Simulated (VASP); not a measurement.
InTe, 2 atoms in the cell. Symmetry: Fm-3m, No. 225, cubic system. The conventional cell has a = 6.160 Å, b = 6.160 Å, c = 6.160 Å, α = 90.00°, β = 90.00°, γ = 90.00°. Around Te (site symmetry m-3m) lie 6 In at 3.08 Å. In (site symmetry m-3m) is surrounded by 6 Te at 3.08 Å. 

```yaml
Program: VASP 6.6.1
Task: band structure
Functional: AM05
Potentials_or_basis: VASP PAW PBE potentials, release 64 (Te, In_d)
Cutoff: 520 eV
k_mesh: 8 × 8 × 8
Occupations: fermi-dirac, width 0.05 eV
Spin: no spin polarisation
Further_INCAR_settings: ALGO = Normal; EDIFF = 1e-06; NBANDS = 16
```

Potentials or basis: VASP PAW PBE potentials, release 64 (Te, In_d).

Run with:

```sh
$ cat potpaw_PBE.64/Te/POTCAR potpaw_PBE.64/In_d/POTCAR > POTCAR
$ cp INCAR.step1 INCAR
$ cp KPOINTS.step1 KPOINTS
$ mpirun -np 1 vasp_std > vasp.out
$ cp INCAR.step2 INCAR
$ cp KPOINTS.step2 KPOINTS
$ mpirun -np 1 vasp_std > vasp.out
```

Hardware: 1 thread of AMD EPYC 7R43 64-Core Processor (Zen 3), with other jobs on the host.

Task: How long does it take, and how much memory?

Result: It took 110 s on 1 thread of AMD EPYC 7R43 64-Core Processor (Zen 3), with other jobs on the host, peak memory 0.27 GiB. Counts: scf iterations 8, k points 200.
